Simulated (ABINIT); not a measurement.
Crystal: Li2S.

```
CELL_PARAMETERS angstrom
0.00000 2.84450 2.84450
2.84450 0.00000 2.84450
2.84450 2.84450 0.00000
ATOMIC_POSITIONS crystal
S 0.00000 0.00000 0.00000
Li 0.75000 0.75000 0.75000
Li 0.25000 0.25000 0.25000
```

Base run:

```yaml
Program: ABINIT 10.8.3 (patched build)
Functional: PBEsol
Potentials_or_basis: PseudoDojo NC SR PBEsol v0.4.1 standard
Cutoff: 898 eV
k_mesh: 6 × 6 × 6
Occupations: fermi-dirac, width 0.05 eV
Spin: no spin polarisation
```

Its results: band gap on the k mesh 3.22 eV, indirect (least direct gap 4.12 eV); pressure -1.0 GPa.

Q: The run is repeated on the same cell with these changes: functional from PBEsol to SCAN; potentials or basis from PseudoDojo NC SR PBEsol v0.4.1 standard to PseudoDojo NC SR PBE v0.5 stringent; cutoff from 898 eV to 1442 eV. What comes out?

A: Band gap on the k mesh 3.87 eV, indirect (least direct gap 4.88 eV); pressure -0.2 GPa.

Caveats: a meta-GGA on potentials with a model core is unreliable (some runs); the potentials were made for another functional, which shifts forces and pressure (some runs).

A k mesh can miss the band edges.

Wall time of the runs with 3 atoms in the input: PBEsol single point, 10 s; SCAN single point, 5.4 min. They ran on one thread of Arm Neoverse V2. Launch command: `abinit run.abi > log 2>&1`. This isn't a like-for-like benchmark. The hosts were shared with other jobs, which can slow a run.
